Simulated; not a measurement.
A run of the program is set up as follows.

Contents of input.yaml:

```yaml
crystal:
  lattice:
    - [0.0, 2.8304, 2.8304]
    - [2.8304, 0.0, 2.8304]
    - [2.8304, 2.8304, 0.0]
  atoms:
    - { symbol: As, position: [0.75, 0.75, 0.75] }
    - { symbol: Al, position: [0.0, 0.0, 0.0] }
hamiltonian:
  xc: pbe
  pseudopotentials: { kind: paw }
kpoints:
  mp_grid: { grid: [8, 8, 8] }
scf:
  occupations: { method: gaussian, width: 0.014 }
output:
  forces: true
  stress: true
  eigenvalues: true
```

Potentials or basis: built-in PAW.

The run is started by

```sh
$ dft run input.yaml --threads 2 --pin off --max-ram 5632MiB --backend cpu --events-out ev --progress --plain --runs-dir out
```

Predict the pressure.

2.6 GPa.

Estimate the band gap on the k mesh.

1.44 eV, indirect (least direct gap 2.05 eV).

A k mesh can miss the band edges.

Run time: the PBE single point behind this (2 atoms in its input) took 3.2 s (wall time) on 2 threads of Intel Xeon at 2.5 GHz (Skylake/Cascade Lake), with a peak memory of 0.33 GiB. The host was shared, and the program was a development build.
